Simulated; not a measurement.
Computed with an electronic-structure code, DFT PBE, scalar-relativistic, plane waves, PAW. Settings: cutoff 420 eV, Γ-centred meshes spaced at most about 0.3 Å⁻¹ (2π included), Gaussian smearing. No spin polarisation.

Temperature and zero-point effects are left out.

Two forms of SnCl₂ were relaxed alike.

A.

```
Sn Cl
1.0
     2.15351    1.24333    6.47304
    -2.15351    1.24333    6.47304
     0.00000   -2.48666    6.47304
Sn Cl
1 2
Direct
  0.00000 0.00000 0.00000
  0.74280 0.74280 0.74280
  0.25720 0.25720 0.25720
```

B.

```
Sn Cl
1.0
     4.89272    0.00000    0.00000
     0.00000    7.01566    0.00000
     0.00000    0.00000    5.43189
Sn Cl
2 4
Direct
  0.00000 0.00000 0.85252
  0.50000 0.50000 0.14748
  0.00000 0.75203 0.23074
  0.00000 0.24797 0.23074
  0.50000 0.25203 0.76926
  0.50000 0.74797 0.76926
```

Task: Which is lower in energy, and by how much?

Result: A is lower, by 4 meV/atom. A has the cadmium chloride type, space group R-3m (No. 166), 34.7 Å³/atom and a gap of 2.34 eV on its mesh; B has space group Pmmn (No. 59), 31.1 Å³/atom and a gap of 2.99 eV. Counting Cl atoms around Sn (those within 1.25 times the shortest such distance or 1.15 times the sum of covalent radii, 1.27 where that leaves under three; a plus sign parts nearer from farther groups; the shortest distance is added where it exceeds 1.18 times the sum of covalent radii), A has Sn 6 from 2.9 Å and B has Sn 2+4. Both come from invented guesses. The lowest form computed isn't among them: it has space group Pnma (No. 62), 30.7 Å³/atom, is reached from a Materials Project cell and lies 26 meV/atom below the best shown.

No dispersion correction is applied, so the spacing and binding between layers, chains or molecules are poorly described (R-3m, Pmmn), and this can change margins and order among such cells. Kohn–Sham gaps at this level usually fall short of measured ones. Cells relaxed within their symmetry can be saddle points. Some structure types and database cells were kept out of the candidates from the start, so a known form may be missing.
